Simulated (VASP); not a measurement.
## Lattice of CoO across functionals and dispersion corrections

How close do the usual functionals, with and without dispersion, come to the cell of CoO? The levels: LDA, PBEsol, PBE, r2SCAN, PBE + D3(BJ), r2SCAN + rVV10, PBEsol + D3(BJ) and PBE + TS. The start is a cell from a database of measured crystal structures.

Program: VASP 6.6.1. Level of theory: LDA, DFT+U (Co d 4 eV), spin-polarised from a ferromagnetic start (one magnetic atom a cell); plane waves and PAW (Co, O), in the first sound run; inputs show where later runs differ. Results are calculated unless marked as measured.

**Measured values to reproduce.**

“Disentangling orbital and spin exchange interactions for Co2+ on a rocksalt lattice” (2018, arxiv:1807.05012) reports for CoO, rocksalt, by powder X-ray diffraction (polycrystalline end member, 300 K): lattice constant a (cubic cell parameter) 4.2594 ± 0.0004 Å [room-temperature value].

### Step 1. The starting structure

It takes space group Fm-3m (No. 225, cubic). The conventional cell has a = 4.263 Å, b = 4.263 Å, c = 4.263 Å, α = 90.00°, β = 90.00°, γ = 90.00°. Co has 6 O at 2.13 Å nearest. O has 6 Co at 2.13 Å nearest. Farther neighbours and most contacts between anions are not listed.

### Step 2. Magnetic order: ferromagnetic

The properties of a magnet depend on its order, so a few collinear patterns are compared first on the cell as listed, beginning with all moments parallel. LDA, the lowest rung, knows the local density alone. A Hubbard U penalises fractional filling of the localised shell, which semilocal functionals favour.

File INCAR:

```
SYSTEM = CoO
PREC = Accurate
ENCUT = 520
EDIFF = 1E-06
NELM = 100
ISMEAR = -1
SIGMA = 0.05
LREAL = .FALSE.
ALGO = Normal
GGA = CA
NBANDS = 16
ISPIN = 2
MAGMOM = 2 0
LDAU = .TRUE.
LDAUTYPE = 2
LDAUL = 2 -1
LDAUU = 4 0
LDAUJ = 0 0
LDAUPRINT = 1
LASPH = .TRUE.
LMAXMIX = 4
LORBIT = 11
LWAVE = .FALSE.
LCHARG = .FALSE.
KPAR = 4
ISIF = 2
```

File POSCAR:

```
CoO
1.0
    0.0000000000      2.1315000000      2.1315000000
    2.1315000000      0.0000000000      2.1315000000
    2.1315000000      2.1315000000      0.0000000000
Co O
1 1
Direct
    0.0000000000      0.0000000000      0.0000000000
    0.5000000000      0.5000000000      0.5000000000
```

File KPOINTS:

```
Automatic mesh
0
Gamma
9 9 9
0 0 0
```

PAW data sets: Co and O (PBE family, release 64).

On the command line:

```bash
mpirun -np 4 vasp_std
```

Numbers of over 12 decimals in the logs are rounded to 6 here.

Output:

```text
[banner, memory and clock lines left out]
running    4 mpi-ranks, on    1 nodes
 distrk:  each k-point on    1 cores,    4 groups
 distr:  one band on    1 cores,    1 groups

 POSCAR found type information on POSCAR CoO
 POSCAR found :  2 types and       2 ions
|                                                                             |
|               ----> ADVICE to this user running VASP <----                  |
|                                                                             |
|     You enforced a specific xc type in the INCAR file but a different       |
|     [... a line on the potential file left out ...]
|     I HOPE YOU KNOW WHAT YOU ARE DOING!                                     |
|                                                                             |

 LDA part: xc-table for (Slater(with rela. corr.)+CA(PZ))
 , standard interpolation
 POSCAR, INCAR and KPOINTS ok, starting setup
 FFT: planning ... GRIDC
 FFT: planning ... GRID_SOFT
 FFT: planning ... GRID
 WAVECAR not read
 entering main loop
       N       E                     dE             d eps       ncg     rms          rms(c)
DAV:   1     0.728729700836E+02    0.72873E+02   -0.67240E+03  2280   0.107E+03
DAV:   2    -0.980476008818E+01   -0.82678E+02   -0.71385E+02  2448   0.229E+02
DAV:   3    -0.139267354530E+02   -0.41220E+01   -0.40743E+01  2800   0.565E+01
DAV:   4    -0.139675253511E+02   -0.40790E-01   -0.40779E-01  2752   0.538E+00
DAV:   5    -0.139684682575E+02   -0.94291E-03   -0.94290E-03  2864   0.807E-01    0.168E+01
DAV:   6    -0.127696591340E+02    0.11988E+01   -0.14583E+01  2848   0.696E+01    0.183E+01
DAV:   7    -0.125033422850E+02    0.26632E+00   -0.27396E+00  2544   0.375E+01    0.814E+00
DAV:   8    -0.125294616581E+02   -0.26119E-01   -0.20208E-01  2656   0.575E+00    0.461E+00
DAV:   9    -0.125350654686E+02   -0.56038E-02   -0.79225E-02  3376   0.498E+00    0.805E-01
DAV:  10    -0.125324342193E+02    0.26312E-02   -0.16288E-02  2936   0.294E+00    0.158E-01
DAV:  11    -0.125324922326E+02   -0.58013E-04   -0.25726E-03  3168   0.743E-01    0.767E-02
DAV:  12    -0.125325383101E+02   -0.46078E-04   -0.21774E-04  2848   0.198E-01    0.362E-02
DAV:  13    -0.125325802605E+02   -0.41950E-04   -0.74608E-05  3032   0.129E-01    0.236E-02
DAV:  14    -0.125325790313E+02    0.12291E-05   -0.11355E-05  3072   0.590E-02    0.807E-03
DAV:  15    -0.125325785789E+02    0.45241E-06   -0.22910E-06  2296   0.148E-02
   1 F= -.12532579E+02 E0= -.12514899E+02  d E =-.353601E-01  mag=     2.9987
```

Elapsed: 12 s, on 4 MPI ranks of AMD EPYC 7R43, shared host; peak memory 0.42 GiB.

The logs omit lines about the potential files and the build; timing stands in the text.

Parts of OUTCAR (step 2):

```text
ion  position               nearest neighbor table
   1  0.000  0.000  0.000-   2 2.13   2 2.13   2 2.13   2 2.13   2 2.13   2 2.13
   2  0.500  0.500  0.500-   1 2.13   1 2.13   1 2.13   1 2.13   1 2.13   1 2.13

  LATTYP: Found a face centered cubic cell.
 ALAT       =     4.2630000000

 Subroutine GETGRP returns: Found 48 space group operations
 (whereof 48 operations were pure point group operations)

The static configuration has the point symmetry O_h .

 Found     35 irreducible k-points:

   k-points           NKPTS =     35   k-points in BZ     NKDIM =     35   number of bands    NBANDS=     16

   dimension x,y,z NGX =    24 NGY =   24 NGZ =   24
   dimension x,y,z NGXF=    48 NGYF=   48 NGZF=   48

   ENCUT  =  520.0 eV  38.22 Ry    6.18 a.u.   5.60  5.60  5.60*2*pi/ulx,y,z

   NELECT =      15.0000    total number of electrons

 k-points in reciprocal lattice and weights: Automatic mesh
   0.00000000  0.00000000  0.00000000       0.001
   0.11111111  0.00000000  0.00000000       0.011
   0.22222222  0.00000000  0.00000000       0.011
   0.33333333  0.00000000  0.00000000       0.011
   0.44444444  0.00000000  0.00000000       0.011
   0.11111111  0.11111111  0.00000000       0.008
   0.22222222  0.11111111  0.00000000       0.033
   0.33333333  0.11111111  0.00000000       0.033
   0.44444444  0.11111111  0.00000000       0.033
[...]
-0.33333333  0.44444444  0.11111111       0.033
  -0.33333333  0.44444444  0.22222222       0.033

atom =   1  type =  1  l = 2

 onsite density matrix

spin component  1

  0.9692  0.0000 -0.0000  0.0000 -0.0000
  0.0000  0.9692 -0.0000 -0.0000 -0.0000
 -0.0000 -0.0000  1.0147  0.0000  0.0000
  0.0000 -0.0000  0.0000  0.9692 -0.0000
 -0.0000 -0.0000  0.0000 -0.0000  1.0147

spin component  2

  0.6549  0.0000 -0.0000 -0.0000 -0.0000
  0.0000  0.6549  0.0000 -0.0000 -0.0000
 -0.0000  0.0000  0.1443  0.0000 -0.0000
 -0.0000 -0.0000  0.0000  0.6549  0.0000
 -0.0000 -0.0000 -0.0000  0.0000  0.1443

 occupancies and eigenvectors

  o =  0.1443  v =  0.0000  0.0000  0.0000  0.0000  0.0000  0.0000  0.0000  0.1859  0.0000  0.9826      0.0000  0.0000  0.0000  0.0000  0.0000  0.0000  0.0000  0.0000  0.0000  0.0000
  o =  0.1443  v =  0.0000  0.0000  0.0000  0.0000  0.0000  0.0000  0.0000 -0.9826  0.0000  0.1859      0.0000  0.0000  0.0000  0.0000  0.0000  0.0000  0.0000  0.0000  0.0000  0.0000
  o =  0.6549  v =  0.0000  0.0000  0.0000  0.0000  0.0000  1.0000  0.0000  0.0000  0.0000  0.0000      0.0000  0.0000  0.0000  0.0000  0.0000  0.0000  0.0000  0.0000  0.0000  0.0000
  o =  0.6549  v =  0.0000  0.0000  0.0000  0.0000  0.0000  0.0000  0.6833 -0.0000 -0.7301 -0.0000      0.0000  0.0000  0.0000  0.0000  0.0000  0.0000  0.0000  0.0000  0.0000  0.0000
  o =  0.6549  v =  0.0000  0.0000  0.0000  0.0000  0.0000  0.0000  0.7301  0.0000  0.6833 -0.0000      0.0000  0.0000  0.0000  0.0000  0.0000  0.0000  0.0000  0.0000  0.0000  0.0000
  o =  0.9692  v =  1.0000  0.0000  0.0000  0.0000  0.0000  0.0000  0.0000  0.0000  0.0000  0.0000      0.0000  0.0000  0.0000  0.0000  0.0000  0.0000  0.0000  0.0000  0.0000  0.0000
  o =  0.9692  v =  0.0000 -0.6394 -0.0000  0.7688  0.0000  0.0000  0.0000  0.0000  0.0000  0.0000      0.0000  0.0000  0.0000  0.0000  0.0000  0.0000  0.0000  0.0000  0.0000  0.0000
  o =  0.9692  v =  0.0000  0.7688  0.0000  0.6394 -0.0000  0.0000  0.0000  0.0000  0.0000  0.0000      0.0000  0.0000  0.0000  0.0000  0.0000  0.0000  0.0000  0.0000  0.0000  0.0000
  o =  1.0147  v =  0.0000  0.0000 -1.0000  0.0000 -0.0014  0.0000  0.0000  0.0000  0.0000  0.0000      0.0000  0.0000  0.0000  0.0000  0.0000  0.0000  0.0000  0.0000  0.0000  0.0000
  o =  1.0147  v =  0.0000  0.0000 -0.0014  0.0000  1.0000  0.0000  0.0000  0.0000  0.0000  0.0000      0.0000  0.0000  0.0000  0.0000  0.0000  0.0000  0.0000  0.0000  0.0000  0.0000

 average (electrostatic) potential at core
       1 -81.0045       2 -67.8375

 E-fermi :   6.9042

 spin component 1
 k-point     1 :       0.0000    0.0000    0.0000
  band No.  band energies     occupation
    ...
      5       2.5432      1.00000
      6       2.5432      1.00000
      7       4.5114      1.00000
      8       4.5114      1.00000
      9       4.5114      1.00000
     10       8.5157      0.00000
     11      24.1530      0.00000
     12      24.2869      0.00000
     13      24.2869      0.00000
     14      24.2869      0.00000
    ...

 k-point     2 :       0.1111    0.0000    0.0000
  band No.  band energies     occupation
    ...
      5       2.5925      1.00000
      6       2.5925      1.00000
      7       4.0475      1.00000
      8       4.9157      1.00000
      9       4.9157      1.00000
     10       9.3403      0.00000
     11      21.4840      0.00000
     12      24.0747      0.00000
     13      24.0747      0.00000
     14      26.1757      0.00000
    ...

 k-point     3 :       0.2222    0.0000    0.0000
  band No.  band energies     occupation
    ...
      5       2.7820      1.00000
      6       2.7820      1.00000
      7       3.7857      1.00000
      8       5.6604      1.00000
      9       5.6604      1.00000
     10      10.8268      0.00000
     11      19.0548      0.00000
     12      22.9563      0.00000
     13      22.9563      0.00000
     14      26.5443      0.00000
    ...

 k-point     4 :       0.3333    0.0000    0.0000
  band No.  band energies     occupation
    ...
      5       3.0140      1.00000
      6       3.0140      1.00000
      7       3.9286      1.00000
      8       6.3156      0.99999
      9       6.3156      0.99999
     10      11.9965      0.00000
     11      17.3820      0.00000
     12      21.5909      0.00000
     13      21.5909      0.00000
     14      26.6764      0.00000
    ...

 k-point     5 :       0.4444    0.0000    0.0000
  band No.  band energies     occupation
    ...
      5       3.1709      1.00000
      6       3.1709      1.00000
      7       4.1117      1.00000
      8       6.6922      0.98579
      9       6.6922      0.98579
     10      12.4215      0.00000
     11      16.7345      0.00000
     12      20.7749      0.00000
     13      20.7749      0.00000
     14      26.9165      0.00000
    ...

 k-point     6 :       0.1111    0.1111    0.0000
  band No.  band energies     occupation
    ...
      5       2.4577      1.00000
      6       2.4577      1.00000
      7       4.5783      1.00000
      8       4.6026      1.00000
      9       4.6026      1.00000
     10       9.6500      0.00000
     11      21.5713      0.00000
     12      23.5975      0.00000
     13      23.5975      0.00000
     14      24.8064      0.00000
    ...

  Total       -2.2614690     -2.2614690     -2.2614690      0.0000000      0.0000000     -0.0000000
  in kB     -187.0747675   -187.0747675   -187.0747675      0.0000000      0.0000000     -0.0000000
  external PRESSURE =    -187.0747675 kB  Pullay stress =       0.0000000 kB

  energy-cutoff  :      520.00
  volume of cell :       19.37
      direct lattice vectors                 reciprocal lattice vectors
     0.000000000  2.131500000  2.131500000    -0.234576589  0.234576589  0.234576589
     2.131500000  0.000000000  2.131500000     0.234576589 -0.234576589  0.234576589
     2.131500000  2.131500000  0.000000000     0.234576589  0.234576589 -0.234576589

 POSITION                                       TOTAL-FORCE (eV/Angst)
 -----------------------------------------------------------------------------------
      0.00000      0.00000      0.00000         0.000000      0.000000      0.000000
      2.13150      2.13150      2.13150        -0.000000     -0.000000     -0.000000
 -----------------------------------------------------------------------------------
    total drift:                                0.000000     -0.000000     -0.000000

  FREE ENERGIE OF THE ION-ELECTRON SYSTEM (eV)
  ---------------------------------------------------
  free  energy   TOTEN  =       -12.5325785789 eV

  energy  without entropy=      -12.4972184751  energy(sigma->0) =      -12.51489853

 total charge
# of ion       s       p       d       tot
------------------------------------------
    1        0.299   0.365   7.165   7.829
    2        1.537   3.415   0.000   4.952
--------------------------------------------------
tot          1.837   3.780   7.165  12.782

 magnetization (x)
# of ion       s       p       d       tot
------------------------------------------
    1        0.018   0.018   2.682   2.718
    2        0.023   0.238   0.000   0.261
--------------------------------------------------
tot          0.042   0.256   2.682   2.979

[... 6 further parts left out ...]
```

The k-mesh is coarse for a metal. The PAW data sets were made with PBE, though LDA sets exist; this is a small mismatch. At this level the cell is under a tension of 18.7 GPa, so at these settings it is away from equilibrium.

Numbers from this step:

```yaml
scf_cycles: 15
electrons: 15
bands: 16
irreducible_k_points: 35
symmetry_operations: 48
free_energy_toten: -12.53 eV
energy_at_zero_smearing: -12.51 eV
fermi_energy: 6.904 eV
pressure: -18.71 GPa
moment_of_the_cell_from_the_last_line_of_the_log: 2.999 μB
metallic: yes
```

Spin moment in the PAW sphere by atom:

| atom | spin moment in the PAW sphere (μB) |
| --- | --- |
| Co1 | 2.72 |
| O2 | 0.26 |

The run ends ferromagnetic with a largest moment of 2.72 μB, and the mesh shows no gap.

(Continued in part 2 of 7.)

[Lines on the potential files, build, host, timing and source positions are cut from VASP's logs without a mark.]

[Logs are printed without paths, hosts, clocks, repeated set-up lines and the standing remarks that a program may print on its own settings, such as how far it seeks lower states.]

[Hosts, paths, dates, database ids (printed as entryN), source tags and the programs' standing remarks are cut or masked in the printed files.]

[A measured line is paired with the nearest computed mode of its activity, which favours agreement.]

[In band tables of VASP the shares of atoms and orbitals are scaled to a sum of 1 inside the atoms' spheres.]
